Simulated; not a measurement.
# Density of states of ZrBr

Space group R-3m:H (No. 166). a = 3.503 Å, b = 3.503 Å, c = 28.071 Å, α = 90.00°, β = 90.00°, γ = 120.00°
| atom | site | symmetry | x | y | z |
| --- | --- | --- | --- | --- | --- |
| Zr | 6c | 3m | 0.0000 | 0.0000 | 0.2092 |
| Br | 6c | 3m | 0.3333 | 0.6667 | 0.0584 |

The runs use the primitive cell with vectors (1.752, 1.011, 9.357), (-1.752, 1.011, 9.357), (0.000, -2.023, 9.357) Å, to which the k mesh refers.

Symmetry: R-3m, No. 166, trigonal system. The conventional cell has a = 3.503 Å, b = 3.503 Å, c = 28.071 Å, α = 90.00°, β = 90.00°, γ = 120.00°. Around Zr (site symmetry 3m) lie 3 Br at 2.74 Å and 3 Zr at 3.13 Å. Br (site symmetry 3m) is surrounded by 3 Zr at 2.74 Å.

The cell is COD entry 4343762, as deposited and not checked against the literature; nothing was relaxed.

Level of theory: DFT, PBE, all-electron LAPW, scalar-relativistic.

The runs use a Γ-centred 10×10×10 k mesh, Fermi–Dirac smearing of 0.02 eV, basis error target 0.5 meV/atom, no spin polarisation.

Task: Which of the resolved shells contributes most within 0.3 eV of the Fermi level?

Result: Zr 4d, with 92 % of all states there; Br 4p follows with 3 %.

Task: Where is the centre of the filled Zr 4d states between -14 eV and the top of the filled states?

Result: -2.34 eV from the Fermi level.

Task: Tabulate the density of states.

Result: States per eV and cell, averaged over 0.4 eV, from -7.0 to 3.6 eV, with energies (bin centres) from the Fermi level; empty bins are left out. The partial columns, the largest 5 alone, are projections on Löwdin-orthogonalised atomic shells (those that the program's projection atoms carry: the occupied ones and, for some elements, an empty d or f shell; other empty shells have no column), summed over atoms of an element. Weights on diffuse s and p shells depend on that basis and aren't pure angular character.
```tsv
E (eV)	total	Zr 4d	Br 4p	Zr 5s	Br 4s	Zr 4p
-6.9	2.13	0.21	1.78	0.11	0.01	0.01
-6.5	5.22	0.53	4.36	0.23	0.02	0.03
-6.1	1.37	0.12	1.11	0.10	0.02	0.01
-5.7	5.36	0.55	4.24	0.38	0.10	0.03
-5.3	5.50	0.73	4.43	0.17	0.09	0.04
-4.9	3.00	0.38	2.49	0.07	0.02	0.01
-4.5	3.83	0.50	3.25	0.04	0.01	0.01
-4.1	2.68	0.37	2.26	0.02	0.00	0.00
-3.7	0.89	0.13	0.76	0.00	0.00	0.00
-2.5	0.12	0.01	0.04	0.06	0.01	0.00
-2.1	3.55	1.92	0.59	0.87	0.02	0.04
-1.7	3.15	2.60	0.21	0.25	0.00	0.02
-1.3	3.39	2.61	0.21	0.37	0.01	0.03
-0.9	3.80	2.97	0.30	0.28	0.02	0.03
-0.5	0.60	0.54	0.03	0.02	0.00	0.00
-0.1	0.51	0.48	0.02	0.01	0.00	0.00
0.3	2.63	2.43	0.08	0.03	0.01	0.00
0.7	4.90	4.26	0.40	0.04	0.02	0.00
1.1	4.69	3.91	0.56	0.04	0.02	0.00
1.5	3.06	2.57	0.28	0.04	0.03	0.00
1.9	3.52	2.98	0.28	0.06	0.03	0.00
2.3	2.97	2.46	0.24	0.06	0.03	0.00
2.7	2.50	2.11	0.14	0.06	0.02	0.00
3.1	5.87	5.01	0.32	0.14	0.06	0.00
3.5	4.91	4.03	0.35	0.14	0.08	0.00
```

Cost: the run behind this (4 atoms in its input) needed 1.8 min of wall time on one thread (processor not recorded). Command: `dft run input.yaml --threads 1 --pin off --max-ram 3072MiB --backend cpu --events-out ev --progress --plain --runs-dir out`. The program was a development build.
